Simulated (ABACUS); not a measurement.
# GeSe: single point with PBE

GeSe:

```
Se Ge
1.0
    10.79000    0.00000    0.00000
     0.00000    3.82000    0.00000
     0.00000    0.00000    4.38000
Se Ge
4 4
Direct
  0.14800 0.25000 0.50300
  0.64800 0.25000 0.99700
  0.35200 0.75000 0.00300
  0.85200 0.75000 0.49700
  0.87900 0.25000 0.10600
  0.37900 0.25000 0.39400
  0.62100 0.75000 0.60600
  0.12100 0.75000 0.89400
```

```json
{"Program": "ABACUS 3.10.1", "Task": "single point", "Functional": "PBE", "Potentials or basis": "PseudoDojo NC SR 0.4.1 PBE standard", "Cutoff": "1184 eV", "Density cutoff": "4735 eV", "Basis": "plane waves", "k mesh": "3 × 7 × 6", "Occupations": "fermi-dirac, width 0.05 eV", "Spin": "no spin polarisation"}
```

* Pressure: 3.2 GPa
* Largest force: 0.262 eV/Å
* Band gap on the k mesh: 0.63 eV, indirect (least direct gap 0.73 eV)

Forces in eV/Å, atoms in the order of the input:
```
Se  -0.259  0.000 -0.035
Se  -0.259  0.000  0.035
Se   0.259  0.000 -0.035
Se   0.259  0.000  0.035
Ge   0.212  0.000 -0.037
Ge   0.212  0.000  0.037
Ge  -0.212  0.000 -0.037
Ge  -0.212  0.000  0.037
```

Stress tensor (GPa, compression positive):
```
3.89 0.00 0.00
0.00 3.25 0.00
0.00 0.00 2.57
```

Levels at points of the mesh, in eV from the valence-band top:
```csv
k point,band 58,band 59,band 60,band 61,band 62,band 63
"(0.00, 0.00, 0.00)",-1.11,-0.83,-0.10,0.63,2.65,2.75
"(0.00, 0.00, 0.50)",-1.01,-0.40,-0.40,1.34,1.34,2.09
```

Wall time 100 s on 4 MPI ranks on AMD EPYC 9R45 96-Core Processor (Zen 5) (shared host), peak memory 2.3 GiB a rank.

Caveat: an odd mesh through Γ misses points on the zone boundary, where band edges often lie.
